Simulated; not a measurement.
A series in volume scale on Bi

Results calculated with an electronic-structure code, not measured. Periodic Kohn-Sham DFT of a crystal at fixed atoms, scaled to volume_scale times the given cell; pressure positive in compression, energy less spherical unpolarised free atoms, largest_vzz the field gradient of largest size among the nuclei.

The cell before it is scaled or strained (space group C2/m, No. 12):
```
CELL_PARAMETERS angstrom
3.33630 -3.05540 0.00000
3.33630 3.05540 0.00000
-1.15100 0.00000 3.09290
ATOMIC_POSITIONS crystal
Bi 0.25180 0.25180 0.14900
Bi 0.74820 0.74820 0.85100
```

Settings of every row: method all-electron LAPW; functional PBE; relativity scalar; k mesh 8x8x11; filling fermi-dirac; smearing width 0.05 eV; basis error target 0.25 meV/atom; nucleus gaussian.

Atom start moment: 0 on all atoms.

Limits: no spin-orbit coupling on heavy atoms.

| row | volume scale | V (Å³/atom) | pressure (GPa) | energy less free atoms (eV/atom) |
| --- | --- | --- | --- | --- |
| 1 | 0.94 | 29.636 | 8.831 | -3.7195 |
| 2 | 0.9405 | 29.652 | 8.785 | -3.7204 |
| 3 | 0.96 | 30.267 | 7.08 | -3.7508 |
| 4 | 0.97 | 30.582 | 6.272 | -3.7639 |
| 5 | 0.98 | 30.898 | 5.507 | -3.7755 |
| 6 | 1 | 31.528 | 4.093 | -3.7943 |
| 7 | 1.01 | 31.843 | 3.441 | -3.8017 |
| 8 | 1.02 | 32.159 | 2.824 | -3.8079 |
| 9 | 1.03 | 32.474 | 2.238 | -3.8129 |
| 10 | 1.04 | 32.789 | ? | ? |
| 11 | 1.06 | 33.42 | 0.657 | -3.8213 |

Question: what pressure and energy less free atoms should row 10 give?

Worked fit of pressure. Take u = (V_r/V)^(2/3) − 1 with V_r = 31.213 Å³ an atom, which is twice the finite (Eulerian) strain; such expansions in the strain, on which the Birch-Murnaghan equation of state is built, carry the rest volume and the bulk modulus. The shown rows have u = 0.03517, 0.0348, 0.02073, 0.01371, 0.00679, -0.00667, -0.01323, -0.01971, -0.02606, -0.04452. Least squares give pressure = 4.7807 + 104.875 × u + 285.08 × u² + 220 × u³ GPa; a parabola predicts inner rows, each left out in turn, worse (root mean square 0.0039 against 0.0013 GPa). The rows lie off it by 0.000, 0.000, 0.001, -0.001, 0.001, -0.001, -0.002, 0.001, 0.001, 0.000. The withheld row has u = -0.03231, so the fit gives 4.7807 + 104.875 × (-0.03231) + 285.08 × (-0.03231)² + 220 × (-0.03231)³ = 1.682 GPa.

The calculation gave 1.682 GPa. The fit meets it to the printed digit.

Worked fit of energy less free atoms. Take u = (V_r/V)^(2/3) − 1 with V_r = 31.213 Å³ an atom, which is twice the finite (Eulerian) strain; such expansions in the strain, on which the Birch-Murnaghan equation of state is built, carry the rest volume and the bulk modulus. The shown rows have u = 0.03517, 0.0348, 0.02073, 0.01371, 0.00679, -0.00667, -0.01323, -0.01971, -0.02606, -0.04452. Least squares give energy less free atoms = −3.78561 + 1.3965 × u + 13.56 × u² + 4.6 × u³ eV/atom; a parabola predicts inner rows, each left out in turn, worse (root mean square 7.7e-05 against 2.2e-05 eV/atom). All shown rows lie on it to the printed digit. The withheld row has u = -0.03231, so the fit gives −3.78561 + 1.3965 × (-0.03231) + 13.56 × (-0.03231)² + 4.6 × (-0.03231)³ = -3.8167 eV/atom.

The calculation gave -3.8167 eV/atom. The fit meets it to the printed digit.

Run times: 11 timed runs behind this (inputs of 2 atoms) needed 62 s to 2.5 min of wall time each (median 1.7 min), on one thread of Intel Xeon Platinum 8375C (Ice Lake) or Intel Xeon Platinum 8488C (Sapphire Rapids), where recorded. Launch command of the longest: `dft run input.yaml --threads 1 --pin off --max-ram 2048MiB --backend cpu --events-out ev --progress --plain --runs-dir out`. Some hosts were shared, and the program was a development build.
